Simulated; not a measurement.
# Charge transition levels of the C interstitial in AlGaP2, term by term

Computed with an electronic-structure code, DFT PBE, scalar-relativistic, plane waves, PAW. (420 eV cutoff, 2×2×2 k-mesh, shifted by half a step, Gaussian smearing of 0.01 eV, collinear spin in charge +1, +3 alone)

Host crystal, relaxed:

```xyz
4
Lattice="3.8961 0.0000 0.0000 0.0000 3.8961 0.0000 0.0000 0.0000 5.5020" Properties=species:S:1:pos:R:3 pbc="T T T"
Al    1.9480    1.9480    2.7510
Ga    0.0000    0.0000    0.0000
P     0.0000    1.9480    1.3819
P     1.9480    0.0000    4.1201
```

The C interstitial was set at (0.000, 0.500, 0.750) of the host cell, in a supercell of 32 sites (668 Å³), relaxed at fixed cell in each charge q, from a start with the atoms near it displaced at random. In charges +3, +2, +1, 0 some atom moved by up to 2.0 Å, so the relaxed defect can differ in kind from the start: near the site, 2 Al at 2.38 Å, 2 Ga at 2.38 Å, 5 P at 2.75 Å, 1 P at 2.76 Å became 2 P at 1.72 Å, 1 Al at 1.97 Å (charge +3); 2 P at 1.76 Å, 1 Al at 1.91 Å (charge +2); 2 P at 1.78 Å, 1 Al at 1.88 Å (charge +1); 1 P at 1.87 Å, 1 P at 1.89 Å, 1 Al at 1.93 Å, 1 Al at 2.17 Å (charge 0). The host's Kohn–Sham gap is 1.63 eV and its static dielectric constant 11.6 (mean). For each charge: the supercell's free energy over the neutral one with q electrons exchanged at the valence band top, F(q) − F(0) + qE_v; the image-charge term; and the term that aligns the potential far from the defect with the host's.

```tsv
q	F(q) − F(0) + qE_v (eV)	image charge (eV)	alignment (eV)
+3	-1.695	1.846	-0.032
+2	-1.701	0.821	0.066
+1	-1.143	0.205	0.092
0	0.000	0.000	0.000
```

Question: Add the terms and find the levels between neighbouring charges, ε(q/q′) = [A(q′) − A(q)]/(q − q′), with and without the two corrections.

Answer: A(q): 0.119 eV for +3, -0.814 eV for +2, -0.846 eV for +1, 0.000 eV for 0.
```tsv
level	corrected (eV over E_v)	uncorrected (eV)
(+3/+2)	-0.93	-0.01
(+2/+1)	-0.03	0.56
(+1/0)	0.85	1.14
```

As a check, a point charge in a simple cubic cell of this volume has q²αe²/(2εL) = 0.202 q² eV (e² = 14.40 eV Å, α = 2.837, L = 8.74 Å); the shape of the real cell can change it somewhat. The term grows as q², so it pushes donor levels down and acceptor levels up.

Question: Which of these charges is lowest with the Fermi level at the valence band top, at mid-gap and at the conduction band bottom?

Answer: The line A(q) + qE_F that lies lowest gives the charge: +1 at E_F = 0.00 eV, +1 at E_F = 0.82 eV, 0 at E_F = 1.63 eV. (+3/+2) and (+2/+1) fall outside this Kohn–Sham gap, so the change of charge isn't reached within it; the real gap is usually wider and may hold a localised level, while a level that comes from a carrier in the host's bands only marks the band edge and moves with it. In charge +3 the cell has partly filled levels, from a carrier spread over the host's bands, a defect level that the small cell broadens into a band, or a degenerate defect level, so the levels beside it are doubtful. In charge +3 the extra carrier may sit in the host's bands, sampled away from their edge; a term of -0.86 eV would put the level beside it at that edge (it also undoes corrections that don't apply to a spread carrier) and isn't included above. Charges beyond those computed could lie lower near the band edges.

Question: The neutral defect forms at 4.67 eV with atoms taken from and returned to the elements. What are the formation energies at those three Fermi levels, and what share of sites would hold the defect at 1200 K with E_F at mid-gap, if the host still stood at that temperature?

Answer: E_f = E_f(0) + A(q) + qE_F = 3.82, 4.64, 4.67 eV. In the dilute limit the share is exp(−E_f/k_BT) = exp(−4.637/0.1034) = 3.4×10⁻²⁰, leaving out degeneracy and vibrational entropy. This is the C-rich limit; a poorer supply of C, or a competing compound of it, raises E_f. The small cell and the narrow Kohn–Sham gap leave errors of tenths of an eV or more, which change the share by orders of magnitude.

Timing: 9 of the runs behind this needed 1.9 s to 11 min of wall time each (median 28 s), on 1 to 4 threads of Arm Neoverse V2 or Intel Xeon Platinum 8259CL (Skylake/Cascade Lake), where recorded. For example: PBE single point (32 atoms), 7.1 s on 4 threads; PBE relaxation (4 runs, 33 atoms), 1.9 to 11 min each on 4 threads. Launch command of the longest: `dft run input.yaml --threads 4 --pin off --max-ram 10240MiB --backend cpu --events-out ev --progress --plain --runs-dir out`. Each time covers all that its run computed. Some machines were shared, and the program was a development build.
